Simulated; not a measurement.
A crystal relaxed with r2SCAN+rVV10 in a plane-wave code has space group P4/mmm (No. 123) and a = 3.939 Å, c = 9.047 Å.

```tsv
atom	site	x	y	z
La	1a	0.0000	0.0000	0.0000
Xx	2h	0.5000	0.5000	0.2859
Cl	1b	0.0000	0.0000	0.5000
O	4i	0.0000	0.5000	0.1678
```

r2SCAN gives an indirect gap of 1.66 eV, from R to Γ; the least direct gap is 2.04 eV at Γ. With HSE06 the valence top lies at R and the conduction bottom at Γ, 2.17 eV higher; the smallest vertical gap, at Γ, is 2.70 eV. Meshes: r2SCAN 6×6×4, HSE06 4×4×2. r2SCAN's ε∞ is 5.5 along x and y, 4.7 along z.

**Question.** Which element is Xx?
A. As
B. Sb
C. N
D. Bi

**Answer.** D. Xx is Bi: LaBi2O4Cl (P4/mmm) from a database structure. La is surrounded by 8 O at 2.49 Å; Bi is surrounded by 4 O at 2.24 Å and 4 Cl at 3.39 Å; Cl is surrounded by 8 Bi at 3.39 Å and 8 O at 3.59 Å; O is surrounded by 2 Bi at 2.24 Å and 2 La at 2.49 Å and 2 Cl at 3.59 Å.

Calculated for a static, non-magnetic cell.

Spin-orbit coupling is left out; in compounds of Pb, Bi, Tl or Hg it can lower a gap by up to about 1 eV, split its edges or invert the bands.

The meshes of the hybrids are coarse, so their gaps aren't converged to the digits shown.

Run times: 8 timed runs behind this (inputs of 8 atoms) needed 2.2 to 58 s of wall time each (median 22 s), on 4 threads of Intel Xeon 6975P-C (Granite Rapids). For example: r2SCAN single point, 3.9 s; r2SCAN+rVV10 relaxation, 30 s; HSE06 single point, 42 s. This isn't a like-for-like benchmark. The hosts were shared, so the times are rough. The program was a development build.
